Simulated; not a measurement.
# TaS2: the cost of one run

Program: an electronic-structure code. Level of theory: DFT PBE+U (U_eff = 4 eV on Ta d), plane waves, PAW, no spin–orbit coupling unless a run says so. These are calculated values, not measurements.

## 1. The structure to begin with

Symmetry: P6_3/mmc, No. 194, hexagonal system. The conventional cell has a = 3.314 Å, b = 3.314 Å, c = 12.097 Å, α = 90.00°, β = 90.00°, γ = 120.00°. Around Ta (site symmetry -6m2) lie 6 S at 2.47 Å. Around S (site symmetry 3m) lie 3 Ta at 2.47 Å.

Structure file:

```cif
data_structure
_symmetry_space_group_name_H-M 'P 1'
_symmetry_Int_Tables_number 1
_cell_length_a 3.3140
_cell_length_b 3.3140
_cell_length_c 12.0970
_cell_angle_alpha 90.000
_cell_angle_beta 90.000
_cell_angle_gamma 120.000
_cell_volume 115.06
loop_
_atom_site_label
_atom_site_type_symbol
_atom_site_fract_x
_atom_site_fract_y
_atom_site_fract_z
_atom_site_occupancy
Ta1 Ta 0.00000 0.00000 0.25000 1
Ta2 Ta 0.00000 0.00000 0.75000 1
S1 S 0.33333 0.66667 0.12120 1
S2 S 0.66667 0.33333 0.62120 1
S3 S 0.33333 0.66667 0.37880 1
S4 S 0.66667 0.33333 0.87880 1
```

Magnetic order typed: ferromagnetic.

An earlier series on this cell reached its lowest free state from «natural orbitals of the symmetric run, filled by rank», perhaps among other starts.

## 2. Random orbitals: single harmonics, second filling

Contents of input.yaml:

```yaml
crystal:
  lattice:
    - [3.31400052, 0.0, 0.0]
    - [-1.65700026, 2.87000864, 0.0]
    - [0.0, 0.0, 12.09699905]
  atoms:
    - { symbol: Ta, position: [0.0, 0.0, 0.25], spin: 1.0 }
    - { symbol: Ta, position: [0.0, 0.0, 0.75], spin: 1.0 }
    - { symbol: S, position: [0.3333333333, 0.6666666667, 0.1212] }
    - { symbol: S, position: [0.6666666667, 0.3333333333, 0.6212] }
    - { symbol: S, position: [0.3333333333, 0.6666666667, 0.3788] }
    - { symbol: S, position: [0.6666666667, 0.3333333333, 0.8788] }
basis:
  ecutwfc: 420
  ecutrho_ratio: 4
kpoints:
  mp_grid: { grid: [7, 7, 2] }
hamiltonian:
  xc: pbe
  hubbard:
    sites:
      - { site: 0, l: d, u_eff: 4.0, starting_ns: [{ spin: up, occupation_matrix: s0up }, { spin: down, occupation_matrix: s0down }] }
      - { site: 1, l: d, u_eff: 4.0, starting_ns: [{ spin: up, occupation_matrix: s1up }, { spin: down, occupation_matrix: s1down }] }
    occupation_matrices:
      s0up:
        matrix:
          - [0.02, 0.0, 0.0, 0.0, 0.0]
          - [0.0, 0.97, 0.0, 0.0, 0.0]
          - [0.0, 0.0, 0.02, 0.0, 0.0]
          - [0.0, 0.0, 0.0, 0.02, 0.0]
          - [0.0, 0.0, 0.0, 0.0, 0.02]
      s0down:
        matrix:
          - [0.02, 0.0, 0.0, 0.0, 0.0]
          - [0.0, 0.02, 0.0, 0.0, 0.0]
          - [0.0, 0.0, 0.02, 0.0, 0.0]
          - [0.0, 0.0, 0.0, 0.02, 0.0]
          - [0.0, 0.0, 0.0, 0.0, 0.02]
      s1up:
        matrix:
          - [0.97, 0.0, 0.0, 0.0, 0.0]
          - [0.0, 0.02, 0.0, 0.0, 0.0]
          - [0.0, 0.0, 0.02, 0.0, 0.0]
          - [0.0, 0.0, 0.0, 0.02, 0.0]
          - [0.0, 0.0, 0.0, 0.0, 0.02]
      s1down:
        matrix:
          - [0.02, 0.0, 0.0, 0.0, 0.0]
          - [0.0, 0.02, 0.0, 0.0, 0.0]
          - [0.0, 0.0, 0.02, 0.0, 0.0]
          - [0.0, 0.0, 0.0, 0.02, 0.0]
          - [0.0, 0.0, 0.0, 0.0, 0.02]
    ns_hold: { iters: 12 }
scf:
  occupations: { method: gaussian, width: 0.05 }
  lower_state_search: "off"
  max_iter: 150
output:
  forces: true
  stress: true
  eigenvalues: true
  populations: true
  hubbard: { sites: [{ site: 0, l: d }, { site: 1, l: d }] }
magnetization:
  spin_polarized: true
```

The typed matrices put 0.97 on the chosen orbitals and 0.02 on the others, and are held for 12 cycles.

Command:

```console
$ dft run input.yaml --threads 4 --pin off --max-ram 6144MiB --backend cpu --events-out ev --progress --plain --runs-dir out
```

**Question.** How long does this run take on 4 threads of Arm Neoverse V2, shared host, and how much memory does it need?

About 15 s, with a peak of 0.54 GiB.
